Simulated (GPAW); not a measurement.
**CuCl4: band structure with r2SCAN**

The system is CuCl4.

```
Cu Cl
1.0
    -2.43256    2.43256    5.23462
     2.43256   -2.43256    5.23462
     2.43256    2.43256   -5.23462
Cu Cl
1 4
Direct
  0.00000 0.00000 0.00000
  0.37882 0.88317 0.00000
  0.88317 0.37882 0.00000
  0.62118 0.62118 0.50435
  0.11683 0.11683 0.49565
```

The cell comes from a database or a generator and needn't be the stable form of this composition.

```json
{
  "Program": "GPAW 26.7.0",
  "Task": "band structure",
  "Functional": "r2SCAN",
  "Potentials or basis": "GPAW PAW data sets (gpaw-data 1.2.1)",
  "Cutoff": "600 eV",
  "Basis": "pw",
  "k mesh": "5 × 5 × 5",
  "Occupations": "fermi-dirac, width 0.05 eV",
  "Spin": "no spin polarisation",
  "Maxiter": "150",
  "Band path": "GXYSGZS1NPY1Z,XP",
  "Band points": "60"
}
```

```yaml
Pressure: -2.0 GPa
Largest_force: 0.276 eV/Å
Band_gap_along_the_path: none (metal or under the smearing width)
```

Forces on the atoms (eV/Å):
```
Cu   0.000  0.000  0.000
Cl   0.157 -0.157 -0.163
Cl  -0.157  0.157 -0.163
Cl   0.157  0.157  0.163
Cl  -0.157 -0.157  0.163
```

Stress tensor (GPa, compression positive):
```
-2.06  0.00  0.00
 0.00 -2.06  0.00
 0.00  0.00 -1.80
```

Levels at the corners of the path, in eV from the Fermi level:
```tsv
point	band 15	band 16	band 17	band 18	band 19	band 20	band 21
Γ	-1.42	-1.09	-0.88	-0.88	0.30	0.45	0.45
X	-0.91	-0.41	-0.24	-0.13	0.09	0.11	0.12
Y	-0.91	-0.47	-0.35	-0.18	-0.06	-0.01	0.13
S	-1.11	-1.01	-0.79	-0.61	-0.30	-0.21	0.09
Γ	-1.42	-1.09	-0.88	-0.88	0.30	0.45	0.45
Z	-1.20	-1.18	-0.73	-0.55	-0.55	0.05	0.05
S1	-1.11	-1.01	-0.79	-0.61	-0.30	-0.21	0.09
N	-1.09	-0.90	-0.76	-0.58	-0.38	-0.16	0.12
P	-0.76	-0.66	-0.34	-0.24	0.09	0.11	0.11
Y1	-0.91	-0.47	-0.35	-0.18	-0.06	-0.01	0.13
Z	-1.20	-1.18	-0.73	-0.55	-0.55	0.05	0.05
X	-0.91	-0.41	-0.24	-0.13	0.09	0.11	0.12
P	-0.76	-0.66	-0.34	-0.24	0.09	0.11	0.11
```

Run time: 11 min on 1 thread of Arm Neoverse V2, on a shared host, peak memory 0.68 GiB.

Caveat: the k mesh is coarse (spacing up to 0.37 Å⁻¹), so the values aren't converged; with this Cu data set, volumes or pressures lay over 1.5 % or 2 GPa off other programs in two to four cells of ten; the PAW data sets were made with another functional, which shifts forces and pressure a little; an odd number of electrons without spin polarisation forces a metal; a magnetic or distorted state may lie lower; the run has no spin polarisation; semilocal functionals often make such compounds metallic where correlation or magnetic order opens a gap, which also shifts bond lengths.
